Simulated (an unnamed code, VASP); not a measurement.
**MnS (Rambergite) in VASP and in the unnamed code**

```xyz
4
Lattice="3.5105 0.0000 0.0000 -1.7552 3.0402 0.0000 0.0000 0.0000 6.0450" Properties=species:S:1:pos:R:3 pbc="T T T"
Mn    0.0000    2.0268    0.0552
Mn    1.7552    1.0134    3.0777
S     0.0000    2.0268    2.2722
S     1.7552    1.0134    5.2947
```

Alike in both runs: functional PBE; k mesh 12 × 12 × 6; occupations gaussian, width 0.05 eV; no spin polarisation.

The unnamed code relaxed the structure, and its values are those at the end. VASP's run is a single point on that final structure, the one shown.

|  | VASP | unnamed code |
| --- | --- | --- |
| version | VASP 6.6.1 | unnamed code |
| potentials or method | VASP PAW PBE potentials, release 64 (Mn_pv, S) | scalar-relativistic, plane waves, PAW |
| plane-wave cutoff (eV) | 520 | 420 |
| valence electrons in the cell | 38 | 42 |

```csv
,VASP,unnamed code,unnamed code less VASP
gap on the k mesh at the Fermi level (eV),none,none,-
pressure (GPa),-4.4,-4.6,-0.16
rms of the force components (eV/Å),0.003,0.002,-0.0012
```

A gap of «none» marks a metal or a gap that the smearing closes. The two sets of potentials don't hold the same shells in valence.

Caveats: the run has no spin polarisation; semilocal functionals often make such compounds metallic where correlation or magnetic order opens a gap, which also shifts bond lengths. Spin polarisation is off, so any magnetic state and its effect on volume and gap are missing.

Run times:

|  | VASP | unnamed code |
| --- | --- | --- |
| wall time | not given | 114 s |
| run on | 1 core | 1 thread |
| processor | Intel Xeon Platinum 8259CL (Skylake/Cascade Lake) | Arm Neoverse N1 |
| launch command | `mpirun -np 1 vasp_std > vasp.out` | `dft run input.yaml --threads 1 --pin off --max-ram 2560MiB --backend cpu --events-out ev --progress --plain --runs-dir out` |

Each run was timed once on a host shared with other jobs, which can slow it. The unnamed code's time covers its whole relaxation, of 5 steps. The unnamed code was a development build.
